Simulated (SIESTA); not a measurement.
HgF2:

```
CELL_PARAMETERS angstrom
0.00000 2.77000 2.77000
2.77000 0.00000 2.77000
2.77000 2.77000 0.00000
ATOMIC_POSITIONS crystal
Hg 0.00000 0.00000 0.00000
F 0.75000 0.75000 0.75000
F 0.25000 0.25000 0.25000
```

Program: SIESTA 5.4.2. Alike in all runs: task band structure; no spin polarisation; cell as given; k mesh 8 × 8 × 8; smearing fermi-dirac 0.05 eV; grid cutoff 800 Ry; energy shift 0.003 Ry.

**Question.** Order these runs on this cell by their pressure, lowest first.
A. level PBEsol; potentials or basis PseudoDojo 0.4 standard (PBEsol files), DZP (energy shift 0.003 Ry; two zetas on semicore shells)
B. level BLYP; potentials or basis PseudoDojo 0.4 standard (PBE files), DZP (energy shift 0.003 Ry; two zetas on semicore shells)
C. level LDA; potentials or basis PseudoDojo 0.4 standard (LDA files), DZP (energy shift 0.003 Ry; two zetas on semicore shells)

**Answer.** C (-5.8 GPa), A (-0.8 GPa), B (8.6 GPa).

Caveats: short orbitals over semicore shells can move pressures by several GPa; the basis of atomic orbitals isn't converged, which shifts pressures, moduli and gaps; the potentials were made for another functional, which shifts forces and pressure (some runs).

Not every run made on this cell is shown here.

Wall times with 3 atoms in the input: BLYP band structure, 22 s on one thread of Arm Neoverse V2; LDA band structure, 22 s on one thread of Arm Neoverse V1; PBEsol band structure, 23 s on one thread of Arm Neoverse V1. Launch command of the longest: `siesta HgF2.fdf > HgF2.out 2>&1`. Each time covers all that its run computed. The hosts were shared, so the times are rough.
